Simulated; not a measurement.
TiRh, 2 atoms in the cell. Symmetry: Pm-3m, No. 221, cubic system. The conventional cell has a = 3.115 Å, b = 3.115 Å, c = 3.115 Å, α = 90.00°, β = 90.00°, γ = 90.00°. Rh (site symmetry m-3m) has 8 Ti at 2.70 Å as nearest neighbours. Ti (site symmetry m-3m) is surrounded by 8 Rh at 2.70 Å. The cell comes from a database or a generator and needn't be the stable form of this composition.

```yaml
Program: an electronic-structure code
Task: relaxation of cell and atoms
Functional: PBEsol
Potentials_or_basis: all-electron LAPW, scalar-relativistic
Basis_error_allowed: 0.001 eV/atom
k_mesh: 9 × 9 × 9
Occupations: fermi-dirac, width 0.05 eV
Spin: no spin polarisation
```

Potentials or basis: all-electron LAPW, scalar-relativistic.

The run is started by

```sh
$ dft run input.yaml --threads 1 --pin off --max-ram 3072MiB --backend cpu --events-out ev --progress --plain --runs-dir out
```

Hardware: 1 thread of Intel(R) Xeon(R) Processor @ 2.50GHz (Skylake/Cascade Lake) (shared host).

**Question.** How long does it take, and how much memory?

**Answer.** It took 66 s on 1 thread of Intel(R) Xeon(R) Processor @ 2.50GHz (Skylake/Cascade Lake), with other jobs on the host, peak memory 0.35 GiB. Counts: scf iterations 31, plane waves 341, k points 35, bands 24, ion steps 5.
